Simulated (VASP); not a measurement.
Write the native input for VASP 6.6.1 that does the following.

```yaml
Task: single point
Functional: PBE
Potentials_or_basis: VASP PAW PBE potentials, release 64 (Hg, S)
Cutoff: 520 eV
k_mesh: 8 × 8 × 8
Occupations: gaussian, width 0.028 eV
Spin: no spin polarisation
Further_INCAR_settings: ALGO = Fast; EDIFF = 1e-07; NBANDS = 16
```

The structure of HgS lies in POSCAR:

```
HgS
1.0
    0.0000000000      2.9258500000      2.9258500000
    2.9258500000      0.0000000000      2.9258500000
    2.9258500000      2.9258500000      0.0000000000
Hg S
1 1
Direct
    0.0000000000      0.0000000000      0.0000000000
    0.7500000000      0.7500000000      0.7500000000
```

Measurements of this composition are mostly on another form, of space group No. 152.

These files were run (other wordings do the same):

INCAR

```
ALGO = Fast
EDIFF = 1E-7
ENCUT = 520
GGA = PE
ISIF = 2
ISMEAR = 0
LASPH = True
LCHARG = False
LREAL = False
LWAVE = False
NBANDS = 16
NELM = 60
PREC = Accurate
SIGMA = 0.028000000000000004
```

KPOINTS

```
k-points
0
Gamma
  8 8 8
```

Potentials or basis: VASP PAW PBE potentials, release 64 (Hg, S).

The run is started by

```console
$ cat potpaw_PBE.64/Hg/POTCAR potpaw_PBE.64/S/POTCAR > POTCAR
$ mpirun -np 1 vasp_std > vasp.out
```

Results of the run:

```json
{
 "Pressure": "4.6 GPa",
 "Band gap on the k mesh": "none (metal or under the smearing width)"
}
```

Wall time 13 s on 1 thread of Intel(R) Xeon(R) Platinum 8488C (Sapphire Rapids), on a shared host, peak memory 0.18 GiB.
